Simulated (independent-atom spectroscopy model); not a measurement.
Simulated ion backscattering from a thin film (Rutherford cross sections with L'Ecuyer screening, mean atomic weights, no energy loss or resonances); ideal resolution, and atoms about as light as the ion give no peak. Conditions: 0.3 MeV ¹H ions, scattering angle 170°.

Task: Which composition gives this spectrum?

```
energy (keV)  relative intensity
       233.6                 4.7
       291.4                74.7
       293.4               100.0
```

In this model the signal per atom, relative to the largest, is 0.0125 for the peak at 233.6, 0.598 for the peak at 291.4, 1.00 for the peak at 293.4.

A. Ba₅Ta₄O₁₅
B. Ba₄Ta₂O₉
C. BaTa₆O₁₆
D. BaTaO₃

Result: A. Assignments: 233.6 O, 291.4 Ba, 293.4 Ta. Intensity over signal per atom gives O 4.7/0.0125 ≈ 380, Ba 74.7/0.598 ≈ 120, Ta 100.0/1.00 ≈ 100, in the ratio 15 : 5 : 4.
